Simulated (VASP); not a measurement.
Zn2SeS: single point with LDA

Crystal: Zn2SeS.

```
Zn Se S
1.0
     3.79334    0.00000    0.00000
     0.00000    3.79334    0.00000
     0.00000    0.00000    5.35833
Zn Se S
2 1 1
Direct
  0.50000 0.00000 0.76306
  0.00000 0.50000 0.23694
  0.00000 0.00000 0.50000
  0.50000 0.50000 0.00000
```

The cell comes from a database or a generator and needn't be the stable form of this composition.

The cell isn't the ideal one: functional LDA, strained and moved within the space group.

```yaml
Program: VASP 6.6.1
Task: single point
Functional: LDA
Potentials_or_basis: VASP PAW LDA potentials, release 64 (Zn, Se, S)
Cutoff: 520 eV
k_mesh: 8 × 8 × 6
Occupations: gaussian, width 0.02 eV
Spin: no spin polarisation
Dipole_correction: no
Further_INCAR_settings: ALGO = Normal; EDIFF = 1e-06; NBANDS = 26
```

```yaml
Pressure: 3.7 GPa
Largest_force: 0.054 eV/Å
Band_gap_on_the_k_mesh: 1.77 eV, direct
```

Forces in eV/Å, atoms in the order of the input:
```
Zn   0.000  0.000  0.054
Zn   0.000  0.000 -0.054
Se   0.000  0.000  0.000
S    0.000  0.000  0.000
```

Levels at points of the mesh, in eV from the valence-band top:
```csv
k point,band 15,band 16,band 17,band 18,band 19,band 20,band 21,band 22
"(0.00, 0.00, 0.00)",-2.69,-0.06,0.00,0.00,1.77,2.78,3.48,5.88
"(0.50, 0.00, 0.00)",-3.03,-2.98,-1.50,-0.75,4.23,4.79,6.08,6.54
"(0.50, 0.50, 0.00)",-2.87,-2.62,-2.62,-2.40,2.48,2.96,3.53,3.53
"(0.00, 0.00, 0.50)",-1.88,-1.88,-1.17,-1.17,3.77,3.77,4.37,4.55
"(0.50, 0.00, 0.50)",-1.46,-1.13,-1.02,-0.68,2.73,2.99,6.25,6.31
"(0.50, 0.50, 0.50)",-3.39,-3.23,-3.23,-3.20,5.31,5.46,6.04,6.04
```

It took 36 s on 1 thread of Intel(R) Xeon(R) 6975P-C (Granite Rapids), on a shared host, peak memory 0.24 GiB.
